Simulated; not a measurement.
Structure from Materials Project entry mp-11552 (possibly hypothetical), not relaxed further. The listed cell was then made from it by scaling, straining or moving an atom.

TiPt: DFT, r2SCAN, all-electron LAPW, scalar-relativistic. What sets it apart from a plain run of this crystal: volume scaled by 0.98.

```yaml
crystal:
  lattice:
    - [3.1579667396, 0.0, 0.0]
    - [0.0, 3.1579667396, 0.0]
    - [0.0, 0.0, 3.1579667396]
  atoms:
    - { symbol: Ti, position: [0.5, 0.5, 0.5] }
    - { symbol: Pt, position: [0.0, 0.0, 0.0] }
kpoints:
  mp_grid: { grid: [11, 11, 11] }
scf:
  occupations: { method: fermi_dirac, width: 0.05 }
hamiltonian:
  xc: r2scan
  pseudopotentials: { kind: all_electron, lapw: { basis_error: 0.0005 } }
output:
  forces: true
  stress: true
  eigenvalues: true
```

Output (standing set-up lines are left out):

```
LAPW: plane waves up to 8.581 Å⁻¹, error target 5.0e-4 eV per atom; small_component_spin mean_spin; Ti in spheres of 1.328 Å, 12 of its electrons in bands, Dirac shells []; Pt in spheres of 1.407 Å, 42 of its electrons in bands, Dirac shells []
Crystal: 2 atoms, lattice volume = 31.494 Å³
Basis set: ecut = 280.5387097227829 eV, 341 PW (Γ), exchange–correlation at level 3
iter 1 solved again at ethr=4.14e-4 eV; its pass at ethr=1.00e-1 eV (dr2=2.24e-1 eV) is discarded
SCF iter   1: F=—  HF=-524256.052994 eV  |F-HF|=—  |Δ(HF+E_count)|=         —  Δρ=3.23e-2  dr2=2.25e-1  dr2_τ=3.98e0  ethr=4.14e-4  ⟨swp⟩=2.8  Hψ=12091  notcnv=0
preconditioner: auto → Kerker (q_TF=auto, 2.985 Å⁻¹)  [metal: Δε(μ)=0.016 eV  Ē_g=7.108 eV  σ=0.050 eV  W_gap=0.08  n_scr=18 (ndim 8)  ℏωp=24.8 eV  f_vac=0.000  D(μ)=2.53/eV (n_scr^D=26)]
SCF iter   2: F=—  HF=-524255.660551 eV  |F-HF|=—  |Δ(HF+E_count)|=   3.92e-1  Δρ=2.97e-2  dr2=5.11e-1  dr2_τ=4.66e0  ethr=4.14e-4  ⟨swp⟩=2.9  Hψ=5888  notcnv=0
SCF iter   3: F=—  HF=-524255.471739 eV  |F-HF|=—  |Δ(HF+E_count)|=   1.89e-1  Δρ=1.19e-2  dr2=4.60e-2  dr2_τ=3.62e-1  ethr=4.14e-4  ⟨swp⟩=2.2  Hψ=5508  notcnv=0
SCF iter   4: F=—  HF=-524255.457110 eV  |F-HF|=—  |Δ(HF+E_count)|=   1.46e-2  Δρ=7.61e-3  dr2=1.84e-2  dr2_τ=2.15e-2  ethr=8.52e-5  ⟨swp⟩=2.0  Hψ=5624  notcnv=0
SCF iter   5: F=—  HF=-524255.466619 eV  |F-HF|=—  |Δ(HF+E_count)|=         —  Δρ=4.15e-3  dr2=6.75e-3  dr2_τ=3.04e-2  ethr=3.41e-5  ⟨swp⟩=2.0  Hψ=5491  notcnv=0
the basis was enlarged: its passes take 2.1 MiB over the memory plan, 1 of 1 planned eigensolver slots
iter 6 solved again at ethr=9.67e-7 eV; its pass at ethr=1.25e-5 eV (dr2=5.22e-4 eV) is discarded
SCF iter   6: F=—  HF=-524255.469282 eV  |F-HF|=—  |Δ(HF+E_count)|=   2.66e-3  Δρ=1.40e-3  dr2=5.20e-4  dr2_τ=4.18e-3  ethr=9.67e-7  ⟨swp⟩=2.0  Hψ=9332  notcnv=0
SCF iter   7: F=—  HF=-524255.469542 eV  |F-HF|=—  |Δ(HF+E_count)|=   2.60e-4  Δρ=3.13e-4  dr2=4.48e-5  dr2_τ=3.66e-6  ethr=9.63e-7  ⟨swp⟩=3.0  Hψ=5710  notcnv=0
SCF iter   8: F=—  HF=-524255.469552 eV  |F-HF|=—  |Δ(HF+E_count)|=   1.04e-5  Δρ=2.27e-4  dr2=3.11e-5  dr2_τ=3.36e-5  ethr=8.30e-8  ⟨swp⟩=2.0  Hψ=5482  notcnv=0
SCF iter   9: F=—  HF=-524255.469546 eV  |F-HF|=—  |Δ(HF+E_count)|=   6.19e-6  Δρ=3.13e-5  dr2=3.71e-7  dr2_τ=1.99e-8  ethr=5.77e-8  ⟨swp⟩=2.0  Hψ=5482  notcnv=0
SCF iter  10: F=—  HF=-524255.469547 eV  |F-HF|=—  |Δ(HF+E_count)|=   2.81e-7  Δρ=2.00e-5  dr2=2.27e-7  dr2_τ=2.37e-7  ethr=6.86e-10  ⟨swp⟩=3.0  Hψ=5678  notcnv=0
SCF iter  11: F=-524255.469546 eV  HF=-524255.469547 eV  |F-HF|=3.10e-8  |Δ(HF+E_count)|=   3.26e-8  Δρ=4.30e-6  dr2=8.65e-9  dr2_τ=2.47e-8  ethr=4.21e-10  ⟨swp⟩=2.0  Hψ=5484  notcnv=0
SCF 1 converged in 11 iterations: F = -524255.469546 eV  dr2 = 8.65e-9
SCF converged after 11 iterations
Free energy (F): -524255.469546 eV
Harris-Foulkes:  -524255.469547 eV  (|F-HF|=3.10e-8)
Internal energy: -524255.444688 eV  (E = F + TS)
E sigma→0 (E₀):  -524255.457117 eV
Entropy (-TS):   -0.024858 eV (-12.429 meV/atom)
Fermi energy:    21.929719 eV
--- Per-component energies (eV) ---
  E_band       = -3770.900369
  E_kinetic    = 592336.976705
  E_xc         = -10907.372878
  E_electrostatic = -1105685.048516  (all electrons and nuclei)
  E_smearing   = -0.024858  (= −TS)
  E_closure    = 0.000000  (closes the sum)
  Σ components = -524255.469546   (vs F -524255.469546, Δ=0.00e0)
  Basis errors (estimates in eV, not in F): energy 2.1e-4 per atom: plane waves 1.8e-4 (1.3e-4 summed), levels above the bands 4.8e-68, relativity 1.2e-6, radial functions 2.5e-5, core shells 3.8e-7; eigenvalues (radial functions only) 8.1e-7; not estimated: angular momenta, meshes, grids; target (lapw.basis_error) 5.0e-4; muffin-tin radii Ti 1.328 Å, Pt 1.407 Å
--- Forces (eV/Å), atoms counted from 1 ---
  atom   1  Ti    -0.00000000     0.00000000     0.00000000
  atom   2  Pt    -0.00000000     0.00000000     0.00000000
  max |Σ_I F_I| component: 5.65e-30 eV/Å
--- Stress (GPa, compression-positive) ---
        0.516972       0.000000       0.000000
        0.000000       0.516972       0.000000
        0.000000       0.000000       0.516972
  P = ⅓ Tr σ = 0.5170 GPa (5.170 kbar)
--- Band table (eV; the first three rows and the last of 56) ---
  k-point 0: bands = ["-286.3987", "-286.3987", "-286.3987", "-286.3869", "-286.3869", "-79.0944", "-46.3094", "-46.3005", "-46.3005", "-46.3005", "-46.2936", "-46.2936", "-46.2936", "-38.1890", "-32.6809", "-32.6809", "-32.6809", "-13.2737", "-13.2737", "-13.2737", "12.5945", "15.7949", "15.7949", "18.6619", "18.6619", "18.6619", "22.6580", "22.6580", "24.2863", "24.2863", "24.2863", "29.8145", "29.8145"]
  k-point 1: bands = ["-286.3987", "-286.3987", "-286.3987", "-286.3869", "-286.3869", "-79.0942", "-46.3094", "-46.3005", "-46.3005", "-46.3005", "-46.2936", "-46.2936", "-46.2936", "-38.1882", "-32.6854", "-32.6805", "-32.6805", "-13.2885", "-13.2732", "-13.2732", "12.7622", "15.8604", "15.9043", "18.6225", "18.6225", "18.7013", "22.5330", "22.6971", "24.0160", "24.0160", "24.2192", "29.0884", "30.2975"]
  k-point 2: bands = ["-286.3987", "-286.3987", "-286.3987", "-286.3869", "-286.3869", "-79.0939", "-46.3094", "-46.3005", "-46.3005", "-46.3005", "-46.2937", "-46.2936", "-46.2936", "-38.1859", "-32.6975", "-32.6792", "-32.6792", "-13.3282", "-13.2718", "-13.2718", "13.2428", "16.0471", "16.2141", "18.5192", "18.5192", "18.8114", "22.1883", "22.7686", "23.4261", "23.4261", "24.0353", "27.5303", "31.5163"]
  k-point 55: bands = ["-286.3987", "-286.3987", "-286.3987", "-286.3869", "-286.3869", "-79.0891", "-46.3095", "-46.3003", "-46.3003", "-46.3003", "-46.2939", "-46.2939", "-46.2939", "-38.1444", "-32.7322", "-32.7321", "-32.7321", "-13.4139", "-13.4139", "-13.4131", "16.6932", "16.7616", "16.7616", "19.4927", "19.4927", "19.5866", "20.6495", "20.6495", "24.2809", "24.2809", "26.3873", "29.5607", "30.1951"]
```

The run behind this (2 atoms in its input) took 30 s on one thread (processor not recorded). The program was a development build.
